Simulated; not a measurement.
Electric field gradients in B2W

The cell is a computed structure from the Materials Project (it need not be an observed phase).

```xyz
12
Lattice="3.0152 0.0000 0.0000 -1.5076 2.6112 0.0000 0.0000 0.0000 13.9567" Properties=species:S:1:pos:R:3 pbc="T T T"
B     0.0000    1.7408    7.3033
B     1.5076    0.8704    6.6534
B     0.0000    0.0000    3.4892
B     0.0000    1.7408   13.6318
B     1.5076    0.8704    3.4892
B     1.5076    0.8704    0.3249
B     0.0000    1.7408   10.4675
B     0.0000    0.0000   10.4675
W     0.0000    1.7408    1.8922
W     1.5076    0.8704    8.8706
W     0.0000    1.7408    5.0861
W     1.5076    0.8704   12.0645
```

Atom numbers follow the list; atoms alike are taken as one site, whose name carries the number of the first.

The numbers come from a DFT calculation (PBE, plane waves and PAW, scalar-relativistic, 420 eV cutoff, Γ-centred 13×13×3 k-points, Fermi–Dirac smearing 0.05 eV).

C_Q = eQV_zz/h, which is 24.18 MHz for Q = 1 b and V_zz = 10²¹ V/m²; η = (V_xx − V_yy)/V_zz. Directions are in the Cartesian axes of the cell vectors above, for the atom listed; none is given where the gradient is under 0.02 or η is above 0.95.

| site | first atom | first shell | V_zz (10²¹ V/m²) | η | direction of V_zz (x, y, z) |
| --- | --- | --- | --- | --- | --- |
| B1 | 1 | 3 B at 1.86 Å, 4 W at 2.22–2.34 Å | -0.72 | 0.00 | 0.00 0.00 1.00 |
| B3 | 3 | 3 B at 1.74 Å; also 6 W at 2.36 Å | 0.017 | 0.00 | – |
| B5 | 5 | 3 B at 1.74 Å; also 6 W at 2.36 Å | 0.16 | 0.00 | 0.00 0.00 1.00 |
| W | 9 | 10 B at 2.22–2.36 Å | -10.60 | 0.00 | 0.00 0.00 1.00 |

An axis of threefold or higher order runs through B1, B3, B5 and W, so V_zz lies along it and η is zero.

At this cell the principal stresses reach 5 GPa in size with PBE, which can matter for small gradients. With no gap above 0.1 eV, as in a metal, the gradients converge slowly in k; expect changes of a tenth or more on a denser mesh. Without spin–orbit coupling the gradients at and beside W can be off by some per cent, at some sites by more.

Hardware: 1 thread of Arm Neoverse V1 (aarch64; 8 cores open to the job, memory cap 2.5 GiB, no GPU), a shared host with a load of 0.5 a core. Wall time 23 s, CPU time 23 s, peak memory 0.51 GiB.
